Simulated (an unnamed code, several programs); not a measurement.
A 4-atom cell of KNaCl2 (R-3m) from a materials database, relaxed with r2SCAN in the unnamed code (plane waves, PAW): it is trigonal, R-3m (No. 166); a = 4.187 Å, c = 20.833 Å in the conventional setting, 26.35 Å³ an atom. K has 6 Cl at 3.09 Å; Na has 6 Cl at 2.87 Å; Cl has 3 Na at 2.87 Å and 3 K at 3.09 Å. The cell was then scaled with its shape and fractional coordinates held, which makes it stiffer than a relaxed compression. (Simulation; spin polarisation is off.)

```csv
V (Å³/atom),E (meV/atom)
24.771,7.59
25.562,1.77
26.352,0.00
27.934,6.09
```

(1) Pass a cubic E = c₀ + c₁u + c₂u² + c₃u³, with u = V − 26.155 Å³, through these points.

(2) Where is the minimum, and what bulk modulus follows?

(3) Predict the energy and the pressure at the withheld volume, 27.143 Å³.

## Answers

(1) c₀ = 0.10, c₁ = -1.050, c₂ = 2.860, c₃ = -0.2116 (meV and Å³).

(2) dE/du = 0 at u = +0.187, so V₀ = 26.34 Å³. B = V₀ d²E/dV² = 26.34 × (2c₂ + 6c₃u) = 26.34 × 5.482 = 144 meV/Å³, and 1 meV/Å³ is 0.16022 GPa: 23 GPa. A third-order Birch-Murnaghan fit to all five points gives 26.35 Å³ and 23 GPa.

(3) With u = +0.988: E ≈ 1.65 meV and P = −dE/dV ≈ -0.64 GPa. The run gives 1.62 meV and, from its stress, -0.63 GPa.

Cost: 5 of the runs behind this (r2SCAN single point; inputs of 4 atoms) needed 4.5 to 5.5 s of wall time each (median 4.9 s), on 2 threads of Arm Neoverse V2. Launch command: `dft run input.yaml --threads 2 --pin off --max-ram 2764MiB --backend cpu --events-out ev --progress --plain --runs-dir out`. The hosts were shared, and the unnamed code was a development build.
